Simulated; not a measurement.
# AlGaN2: the cost of one run

Method: DFT LDA, scalar-relativistic, plane waves, PAW.

1 further run of the same task is left out (set aside as unsound or not needed).

## (1) The system as given

The structure is tetragonal, space group P-4m2 (No. 115). The conventional cell has a = 3.115 Å, b = 3.115 Å, c = 4.384 Å, α = 90.00°, β = 90.00°, γ = 90.00°. Al (site symmetry -4m2) is surrounded by 4 N at 1.88 Å. Around Ga (site symmetry -4m2) lie 4 N at 1.93 Å. Around N (site symmetry 2mm) lie 2 Al at 1.88 Å and 2 Ga at 1.93 Å.

As a file:

```
CELL_PARAMETERS angstrom
3.11529 0.00000 0.00000
0.00000 3.11529 0.00000
0.00000 0.00000 4.38433
ATOMIC_POSITIONS crystal
Al 0.50000 0.50000 0.50000
Ga 0.00000 0.00000 0.00000
N 0.50000 0.00000 0.74005
N 0.00000 0.50000 0.25995
```

It goes back to an entry of the Materials Project, which need not be the stable form.

This cell was relaxed beforehand with the same method: volume 10.64 Å³/atom, gap on the mesh 3.05 eV.

## (2) Zero of energy

The reference gives a free energy of -4971.8918 eV, pressure -0.01 GPa, largest force 0.001 eV/Å and gap on the mesh 3.05 eV. It was computed beforehand with the settings of the runs below.

## (3) Next: a one-atom displacement scan

Atom 1 (Al) is moved by x along the Cartesian unit vector (0.577, 0.577, 0.577); the cell and all other atoms stay fixed. Forces below are components along that vector, summed over the moved atoms. In a periodic cell its images move with it.

## (4) x = -0.600 Å

Input file input.yaml:

```yaml
crystal:
  lattice:
    - [3.1152864669, 0.0, 0.0]
    - [0.0, 3.1152864669, 0.0]
    - [0.0, 0.0, 4.3843302008]
  atoms:
    - { symbol: Al, position: [0.3888031116, 0.3888031116, 0.4209890347] }
    - { symbol: Ga, position: [0.0, 0.0, 0.0] }
    - { symbol: "N", position: [0.5, 0.0, 0.7400513254] }
    - { symbol: "N", position: [0.0, 0.5, 0.2599486746] }
basis:
  ecutwfc: 420
kpoints:
  mp_grid: { grid: [8, 8, 6] }
hamiltonian:
  xc: lda
scf:
  occupations: { method: gaussian, width: 0.05 }
output:
  forces: true
  stress: true
  eigenvalues: true
```

The run is started by

```sh
dft run input.yaml --threads 1 --pin off --max-ram 2560MiB --backend cpu --events-out ev --progress --plain --runs-dir out
```

What time and memory should one allow on 1 thread of Intel Xeon Platinum 8488C (Sapphire Rapids), shared host?

About 11 s, with a peak of 0.46 GiB.
